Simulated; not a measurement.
# One structure, 3 elements: CrSe2, MoSe2, WSe2

Plane-wave DFT with scalar-relativistic PAW potentials, cutoff 420 eV, Γ-centred meshes chosen by cell and gap, Gaussian smearing with energies taken to zero width. Every cell was relaxed (cell and atoms) in a run of its own, within the symmetry of its start. Functional: PBE+D3(BJ).

All members share space group P-6m2 and the same sites; only the element on one set of sites changes (Cr, Mo, W). Members needn't be the stable form of their composition. Energies over the elements, where given, are against the elements' standard states in the same functional (H₂, N₂, O₂ and halogens uncorrected, Hg as a solid). The first member:

Space group P-6m2 (No. 187). a = 3.169 Å, b = 3.169 Å, c = 6.826 Å, α = 90.00°, β = 90.00°, γ = 120.00°
| atom | site | symmetry | x | y | z |
| --- | --- | --- | --- | --- | --- |
| Cr | 1a | -6m2 | 0.0000 | 0.0000 | 0.0000 |
| Se | 2h | 3m. | 0.3333 | 0.6667 | 0.2306 |

| compound | V (Å³/atom) | a (Å) | c (Å) | gap on mesh (eV) |
| --- | --- | --- | --- | --- |
| CrSe2 | 19.78 | 3.169 | 6.826 | 0.76 |
| WSe2 | 21.74 | 3.279 | 7.006 | 1.26 |

Predict the member with Mo.

V (Å³/atom) 21.67, a (Å) 3.276, c (Å) 6.993, gap on mesh (eV) 1.17. Interpolating linearly in period between Cr and W would give 20.76 Å³/atom (4.2 % too small) and a gap of 1.01 eV. Over the whole series the volume grows at each step down the group; the gap widens. W is hardly larger than Mo here (21.74 against 21.67 Å³/atom), as one expects from the lanthanide contraction and relativistic shrinking of 6s.

Spin-orbit coupling is left out, which matters for the bands of heavy elements. An atom lies near a switch of its D3 coefficient C6 between reference coordination numbers, so the dispersion energy changes steeply there and can make or shift the minimum.

Run times: 3 timed runs behind this (PBE+D3(BJ) cell relaxation; inputs of 3 atoms) took 11 to 49 s of wall time each, on 1 to 2 threads of various Arm Neoverse and Intel Xeon processors. Launch command of the longest: `dft run input.yaml --threads 1 --pin off --max-ram 2560MiB --backend cpu --events-out ev --progress --plain --runs-dir out`. The hosts were shared with other jobs. The program was a development build.
